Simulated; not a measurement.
# Band structure of BaSi2

```
Ba Si
1.0
     4.06203    0.00000    0.00000
    -2.03101    3.51782    0.00000
     0.00000    0.00000    5.40911
Ba Si
1 2
Direct
  0.00000 0.00000 0.00000
  0.66667 0.33333 0.56424
  0.33333 0.66667 0.43576
```

Atoms are numbered in the order listed.

The cell is the one relaxed in the Materials Project (mp-7655), not relaxed further here; entries there can be hypothetical.

No spin–orbit coupling, which matters for the heavy atoms here.

Theory: DFT, r2SCAN, all-electron LAPW, scalar-relativistic.

Numerical set-up: a Γ-centred 12×12×8 k mesh, Fermi–Dirac smearing of 0.05 eV, basis error target 0.5 meV/atom, no spin polarisation.

Points in fractions of the reciprocal vectors of this cell: Γ (0, 0, 0), M (0.5, 0, 0), K (0.333, 0.333, 0), A (0, 0, 0.5), L (0.5, 0, 0.5), H (0.333, 0.333, 0.5). The path joins them by straight lines in the order Γ–M–K–Γ–A–L–H–A–L; legs that retrace an earlier one aren't tabulated. Energies are in eV from the Fermi level.

(1) List the levels at H between -20 and 2 eV.

(2) List the levels at M between -20 and 2 eV.

(3) List the levels at A between -20 and 2 eV.

(4) What is the band gap?

Answers

(1) -14.05 (×2), -13.83, -8.58 (×2), -4.36, -1.61 (×2).

(2) -14.41, -13.77, -13.62, -9.13, -7.90, -3.40, -3.02, -0.65, -0.31, 1.43.

(3) -14.44, -13.40 (×2), -10.60, -4.94, -1.75 (×2), 0.52, 0.99 (×2), 1.34, 1.87.

(4) none: bands cross the Fermi level, a metal.

Time and hardware: the run behind this (3 atoms in its input) took 2 min (wall time) on one thread (processor not recorded). The command was `dft run input.yaml --threads 1 --pin off --max-ram 4096MiB --backend cpu --events-out ev --progress --plain --runs-dir out`. The program was a development build.
